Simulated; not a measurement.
# K (Im-3m): notebook

Runs on K. Level: PBEsol. Tasks: relaxation of cell and atoms.

All numbers are computed with an electronic-structure code; they aren't measurements. Logs are shortened: lines on timing, memory, paths and dates and some standing lists are left out, and cuts for length are marked.

**1. Starting point**

It takes space group Im-3m (No. 229, cubic). Conventional cell: a = 5.395 Å, b = 5.395 Å, c = 5.395 Å, α = 90.00°, β = 90.00°, γ = 90.00°.

**2. Relaxation of cell and atoms, PBEsol**

File input.yaml:

```yaml
crystal:
  lattice:
    - [-2.6975585167, 2.6975585167, 2.6975585167]
    - [2.6975585167, -2.6975585167, 2.6975585167]
    - [2.6975585167, 2.6975585167, -2.6975585167]
  atoms:
    - { symbol: K, position: [0.0, 0.0, 0.0] }
kpoints:
  mp_grid: { grid: [7, 7, 7] }
scf:
  occupations: { method: fermi_dirac, width: 0.05 }
hamiltonian:
  xc: pbesol
  pseudopotentials: { kind: all_electron, lapw: { basis_error: 0.001 } }
output:
  forces: true
  stress: true
relax:
  f_tol: 0.005
  max_steps: 60
  cell: {}
```

Potentials or basis: all-electron LAPW, scalar-relativistic.

Command:

```sh
$ dft run input.yaml --threads 1 --pin off --max-ram 3072MiB --backend cpu --events-out ev --progress --plain --runs-dir out
```

What it wrote:

```text
Warning: RAYON_NUM_THREADS=1 ignored (pool sized by the plan → 1); use --threads N
The last accepted step is kept in <dir> (removed where the run ends without a failure and the disk answers)
LAPW: plane waves up to 3.866 Å⁻¹, error target 1.0e-3 eV per atom; small_component_spin mean_spin; K in spheres of 2.266 Å, 9 of its electrons in bands, Dirac shells [] (how accurate: hamiltonian.pseudopotentials.lapw.basis_error, Limitations)
Engine: dft, x86_64-unknown-linux-gnu
Pseudopotentials: kind: all_electron
Pseudopotential: K, LAPW, valence charge 9, lapw/all_electron/scalar/gaussian/K, Koelling and Harmon's equation, gaussian nucleus
Functional definition: PBEsol
  exchange = pbesol_x
  correlation = pbesol_c
Crystal: 1 atoms, lattice volume = 78.519 Å³
Basis set: ecut = 56.94081229851657 eV, 79 PW (Γ), exchange–correlation at level 2
Bands: 9, of which v1, the nominal top of the filled ones, is band 5 counted from 1 (4 counted from 0)
Symmetry: 48 space group operations
Space group: Im-3m (ITA 229), of the structure as read, at distance tolerance 4.3e-5 Å
k-points: 20 of 343
Non-local potential: K, projectors of the file, none
Initial density: superposition of atomic densities (chi_scale 0.1, normalization cell)
Initial wavefunctions: plane waves of lowest kinetic energy (no species holds an atomic orbital)
Functional: x = pbesol(κ = 0.804, μ = 0.12345679012345678), c = pbesol(β = 0.046)
iter 1 solved again at ethr=3.13e-5 eV; its pass at ethr=1.00e-1 eV (dr2=2.82e-3 eV) is discarded
SCF iter   1: F=—  HF=-16362.869196 eV  |F-HF|=—  |Δ(HF+E_count)|=         —  Δρ=1.27e-3  dr2=2.82e-3  ethr=3.13e-5  ⟨swp⟩=4.0  Hψ=1481  notcnv=0
preconditioner: auto → none  [insulator: Δε(μ)=0.195 eV  Ē_g=3.955 eV  σ=0.050 eV  W_gap=0.72  n_scr=12 (ndim 8)  ℏωp=4.2 eV  f_vac=0.000  D(μ)=0.86/eV (n_scr^D=0)  ε∞_Penn≈2.1]
SCF iter   2: F=—  HF=-16362.868617 eV  |F-HF|=—  |Δ(HF+E_count)|=   5.79e-4  Δρ=6.33e-4  dr2=6.99e-4  ethr=3.13e-5  ⟨swp⟩=2.0  Hψ=613  notcnv=0
iter 3 solved again at ethr=1.42e-7 eV; its pass at ethr=7.77e-6 eV (dr2=1.28e-5 eV) is discarded
SCF iter   3: F=—  HF=-16362.868945 eV  |F-HF|=—  |Δ(HF+E_count)|=   3.28e-4  Δρ=8.52e-5  dr2=1.28e-5  ethr=1.42e-7  ⟨swp⟩=2.0  Hψ=966  notcnv=0
SCF iter   4: F=—  HF=-16362.868951 eV  |F-HF|=—  |Δ(HF+E_count)|=   5.91e-6  Δρ=5.67e-6  dr2=5.72e-8  ethr=1.42e-7  ⟨swp⟩=2.0  Hψ=613  notcnv=0
SCF iter   5: F=-16362.868951 eV  HF=-16362.868951 eV  |F-HF|=4.28e-9  |Δ(HF+E_count)|=   3.38e-7  Δρ=6.10e-7  dr2=6.64e-10  ethr=6.35e-10  ⟨swp⟩=2.6  Hψ=626  notcnv=0
SCF 1 converged in 5 iterations: F = -16362.868951 eV  dr2 = 6.64e-10
relax step   1: F+E_penalty+E_count = -16362.86895122 eV  Δ(F+E_penalty+E_count) = +0.000e0 eV  max|allowed force component| = 0.000e0 eV/Å  Δτ_max = 0.0000 Å  P = -0.316 GPa  Ω = 78.519 Å³  (5 SCF iters, accepted)
Crystal: 1 atoms, lattice volume = 77.759 Å³
Basis set: ecut = 57.31085124691784 eV, 79 PW (Γ), exchange–correlation at level 2
Initial density: handed on by an earlier stage of this run
Initial wavefunctions: those handed on with the density
iter 1 solved again at ethr=4.17e-10 eV; its pass at ethr=1.00e-1 eV (dr2=3.76e-8 eV) is discarded
SCF iter   1: F=—  HF=-16362.870389 eV  |F-HF|=—  |Δ(HF+E_count)|=         —  Δρ=5.42e-6  dr2=4.73e-8  ethr=4.17e-10  ⟨swp⟩=8.2  Hψ=1519  notcnv=0
preconditioner: auto → none  [insulator: Δε(μ)=0.196 eV  Ē_g=3.955 eV  σ=0.050 eV  W_gap=0.72  n_scr=12 (ndim 8)  ℏωp=4.2 eV  f_vac=0.000  D(μ)=0.86/eV (n_scr^D=0)  ε∞_Penn≈2.1]
SCF iter   2: F=-16362.870389 eV  HF=-16362.870389 eV  |F-HF|=1.38e-8  |Δ(HF+E_count)|=   1.77e-8  Δρ=2.81e-6  dr2=1.27e-8  ethr=4.17e-10  ⟨swp⟩=2.0  Hψ=613  notcnv=0
SCF 2 converged in 2 iterations: F = -16362.870389 eV  dr2 = 1.27e-8
relax step   2: F+E_penalty+E_count = -16362.87038923 eV  Δ(F+E_penalty+E_count) = -1.438e-3 eV  max|allowed force component| = 0.000e0 eV/Å  Δτ_max = 0.0000 Å  P = -0.291 GPa  Ω = 77.759 Å³  (2 SCF iters, accepted)
Crystal: 1 atoms, lattice volume = 69.758 Å³
Basis set: ecut = 61.613339153289566 eV, 79 PW (Γ), exchange–correlation at level 2
iter 1 solved again at ethr=2.27e-8 eV; its pass at ethr=1.00e-1 eV (dr2=2.05e-6 eV) is discarded
SCF iter   1: F=—  HF=-16362.876971 eV  |F-HF|=—  |Δ(HF+E_count)|=         —  Δρ=5.45e-5  dr2=4.03e-6  ethr=2.27e-8  ⟨swp⟩=5.8  Hψ=1448  notcnv=0
preconditioner: auto → none  [insulator: Δε(μ)=0.205 eV  Ē_g=4.138 eV  σ=0.050 eV  W_gap=0.73  n_scr=12 (ndim 8)  ℏωp=4.4 eV  f_vac=0.000  D(μ)=0.82/eV (n_scr^D=0)  ε∞_Penn≈2.2]
SCF iter   2: F=—  HF=-16362.876976 eV  |F-HF|=—  |Δ(HF+E_count)|=   4.64e-6  Δρ=2.94e-5  dr2=1.18e-6  ethr=2.27e-8  ⟨swp⟩=2.0  Hψ=598  notcnv=0
iter 3 solved again at ethr=1.80e-10 eV; its pass at ethr=1.31e-8 eV (dr2=1.62e-8 eV) is discarded
SCF iter   3: F=-16362.876978 eV  HF=-16362.876978 eV  |F-HF|=8.38e-9  |Δ(HF+E_count)|=   2.29e-6  Δρ=3.42e-6  dr2=1.62e-8  ethr=1.80e-10  ⟨swp⟩=2.0  Hψ=951  notcnv=0
SCF 3 converged in 3 iterations: F = -16362.876978 eV  dr2 = 1.62e-8
relax step   3: F+E_penalty+E_count = -16362.87697815 eV  Δ(F+E_penalty+E_count) = -6.589e-3 eV  max|allowed force component| = 0.000e0 eV/Å  Δτ_max = 0.0000 Å  P = +0.058 GPa  Ω = 69.758 Å³  (3 SCF iters, accepted)
Crystal: 1 atoms, lattice volume = 70.971 Å³
Basis set: ecut = 60.90965548864267 eV, 79 PW (Γ), exchange–correlation at level 2
iter 1 solved again at ethr=8.17e-11 eV; its pass at ethr=1.00e-1 eV (dr2=7.36e-9 eV) is discarded
SCF iter   1: F=—  HF=-16362.877166 eV  |F-HF|=—  |Δ(HF+E_count)|=         —  Δρ=2.00e-6  dr2=4.47e-9  ethr=8.17e-11  ⟨swp⟩=7.7  Hψ=1589  notcnv=0
preconditioner: auto → none  [insulator: Δε(μ)=0.203 eV  Ē_g=4.108 eV  σ=0.050 eV  W_gap=0.73  n_scr=12 (ndim 8)  ℏωp=4.4 eV  f_vac=0.000  D(μ)=0.82/eV (n_scr^D=0)  ε∞_Penn≈2.2]
SCF iter   2: F=-16362.877166 eV  HF=-16362.877166 eV  |F-HF|=1.41e-9  |Δ(HF+E_count)|=  7.89e-10  Δρ=1.20e-6  dr2=1.74e-9  ethr=4.96e-11  ⟨swp⟩=2.6  Hψ=617  notcnv=0
SCF 4 converged in 2 iterations: F = -16362.877166 eV  dr2 = 1.74e-9
relax step   4: F+E_penalty+E_count = -16362.87716559 eV  Δ(F+E_penalty+E_count) = -1.874e-4 eV  max|allowed force component| = 0.000e0 eV/Å  Δτ_max = 0.0000 Å  P = -0.008 GPa  Ω = 70.971 Å³  (2 SCF iters, accepted)
iter 1 solved again at ethr=1.95e-11 eV; its pass at ethr=1.00e-1 eV (dr2=1.76e-9 eV) is discarded
SCF iter   1: F=—  HF=-16362.877165 eV  |F-HF|=—  |Δ(HF+E_count)|=         —  Δρ=1.20e-6  dr2=1.75e-9  ethr=1.95e-11  ⟨swp⟩=4.0  Hψ=1086  notcnv=0
SCF iter   2: F=-16362.877165 eV  HF=-16362.877165 eV  |F-HF|=1.92e-9  |Δ(HF+E_count)|=   1.61e-8  Δρ=6.83e-7  dr2=5.85e-10  ethr=1.94e-11  ⟨swp⟩=2.6  Hψ=617  notcnv=0
SCF 5 converged in 2 iterations: F = -16362.877165 eV  dr2 = 5.85e-10
relax step   5: F+E_penalty+E_count = -16362.87716546 eV  Δ(F+E_penalty+E_count) = +1.256e-7 eV  max|allowed force component| = 0.000e0 eV/Å  Δτ_max = 0.0000 Å  P = -0.008 GPa  Ω = 70.971 Å³  stress off target by 7.57e-3 GPa  SCF on the basis re-selected at this cell (its energy is not comparable with the rows above)  (2 SCF iters)
basis re-selected at this cell: Δ(F+E_penalty+E_count) = +1.256e-7 eV, ΔP = +0.000 GPa vs the last step (what re-selecting the basis moved, after the strain that the cell walked since its last selection, with what the two solves' SCF thresholds leave and, on support functions, any second-order correction that the steps lacked; it is no measure of the basis error at this ecutwfc). This SCF's stress stands 7.57e-3 GPa from its target on what of the cell is left free (relax.cell.stress_tol is 5.00e-2 GPa) and its largest allowed force component is 0.00e0 eV/Å (relax.f_tol is 5.00e-3 eV/Å): within both
SCF converged after 2 iterations
Free energy (F): -16362.877165 eV
Harris-Foulkes:  -16362.877165 eV  (|F-HF|=1.92e-9)
Internal energy: -16362.870299 eV  (E = F + TS)
E sigma→0 (E₀):  -16362.873732 eV
Entropy (-TS):   -0.006867 eV (-6.867 meV/atom)
Fermi energy:    2.031509 eV
--- Per-component energies (eV) ---
  E_band       = -139.443179
  E_kinetic    = 16473.075287
  E_xc         = -886.745141
  E_electrostatic = -31949.200445  (all electrons and nuclei)
  E_smearing   = -0.006867  (= −TS)
  E_closure    = 0.000000  (closes the sum)
  E_atoms      = -16361.764998  (free atoms, spherical and without spin; not in F)
  Σ components = -16362.877165   (vs F -16362.877165, Δ=0.00e0)
  Basis errors (estimates in eV, not in F): energy 3.3e-4 per atom: plane waves 3.3e-4 (1.8e-4 summed), levels above the bands 1.6e-32, relativity 1.8e-9, radial functions 2.1e-6, core shells 1.9e-11; eigenvalues (radial functions only) 2.5e-6; not estimated: angular momenta, meshes, grids; target (lapw.basis_error) 1.0e-3; muffin-tin radii K 2.191 Å
--- Forces (eV/Å), atoms counted from 1 ---
  atom   1  K     -0.00000000     0.00000000     0.00000000
  max |Σ_I F_I| component: 5.34e-32 eV/Å
--- Stress (GPa, compression-positive) ---
       -0.007575      -0.000000       0.000000
       -0.000000      -0.007575       0.000000
        0.000000       0.000000      -0.007575
  P = ⅓ Tr σ = -0.0076 GPa (-0.076 kbar)
--- Relaxed structure (4 steps of the walk, 4 accepted, 1 SCFs on fresh bases) ---
  F+E_penalty+E_count = -16362.87716546 eV   max|allowed force component| = 0.000e0 eV/Å   (the final SCF, on the basis selected at the relaxed cell)
  cell:  # Å, volume = 70.9707 Å³
    - [-2.608192441551697, 2.608192441551697, 2.608192441551697]
    - [2.608192441551697, -2.608192441551697, 2.608192441551697]
    - [2.608192441551697, 2.608192441551697, -2.608192441551697]
  atoms:
    - { symbol: K, position: [0.0, 0.0, 0.0] }
```

Run time: 0.88 s. Hardware: 1 thread of AMD EPYC 9R45 (Zen 5), shared host; peak memory 0.25 GiB.

Results:

```yaml
Free_energy: -16362.8772 eV
Relaxed_volume: 70.97 Å³/atom
Relaxed_cell: a = 4.518 Å, b = 4.518 Å, c = 4.518 Å, α = 109.47°, β = 109.47°, γ = 109.47°
Space_group_after_relaxing_to_0.05_Å: Im-3m (No. 229)
Energy_gained_by_relaxing: 8.2 meV/atom
Ionic_steps: 5
Pressure_after_relaxing: 0.0 GPa
```

The path:
```tsv
step	energy change (eV)	largest force (eV/Å)	volume (Å³)
1	0.0000	0.0000	78.52
2	-0.0014	0.0000	77.76
3	-0.0080	0.0000	69.76
4	-0.0082	0.0000	70.97
5	-0.0082	0.0000	70.97
```

Final structure:
```xyz
1
Lattice="-2.6082 2.6082 2.6082 2.6082 -2.6082 2.6082 2.6082 2.6082 -2.6082" Properties=species:S:1:pos:R:3 pbc="T T T"
K     0.0000    0.0000    0.0000
```

**3. Relaxation of cell and atoms, PBEsol, target pressure 2 GPa, at which the enthalpy is minimised**

Edit input.yaml of step 2 so:

```diff
@@ -20,2 +20,2 @@
   max_steps: 60
-  cell: {}
+  cell: { p_target: 2.0 }
```

Potentials or basis: all-electron LAPW, scalar-relativistic.

Command:

```sh
$ dft run input.yaml --threads 1 --pin off --max-ram 3072MiB --backend cpu --events-out ev --progress --plain --runs-dir out
```

Wall time 1.2 s (1 thread of AMD EPYC 9R45 (Zen 5), shared host); peak memory 0.25 GiB.

The run converged. Its results:

```
Free energy                                            : -16362.7833 eV
Relaxed volume                                         : 51.99 Å³/atom
Relaxed cell                                           : a = 4.072 Å, b = 4.072 Å, c = 4.072 Å, α = 109.47°, β = 109.47°, γ = 109.47°
Space group after relaxing (to 0.05 Å)                 : Im-3m (No. 229)
Energy change on relaxing (the enthalpy is what falls) : +85.7 meV/atom
Ionic steps                                            : 6
Pressure after relaxing                                : 2.0 GPa
```

The path:
```csv
step,energy change (eV),largest force (eV/Å),volume (Å³)
1,0.0000,0.0000,78.52
2,-0.0074,0.0000,73.06
3,0.0050,0.0000,62.65
4,0.0702,0.0000,53.29
5,0.0857,0.0000,51.99
6,0.0857,0.0000,51.99
```

Final structure:
```cif
data_structure
_symmetry_space_group_name_H-M 'P 1'
_symmetry_Int_Tables_number 1
_cell_length_a 4.0724
_cell_length_b 4.0724
_cell_length_c 4.0724
_cell_angle_alpha 109.471
_cell_angle_beta 109.471
_cell_angle_gamma 109.471
_cell_volume 51.99
loop_
_atom_site_label
_atom_site_type_symbol
_atom_site_fract_x
_atom_site_fract_y
_atom_site_fract_z
_atom_site_occupancy
K1 K 0.00000 0.00000 0.00000 1
```

Caveat: the volume moved by over 15 %.
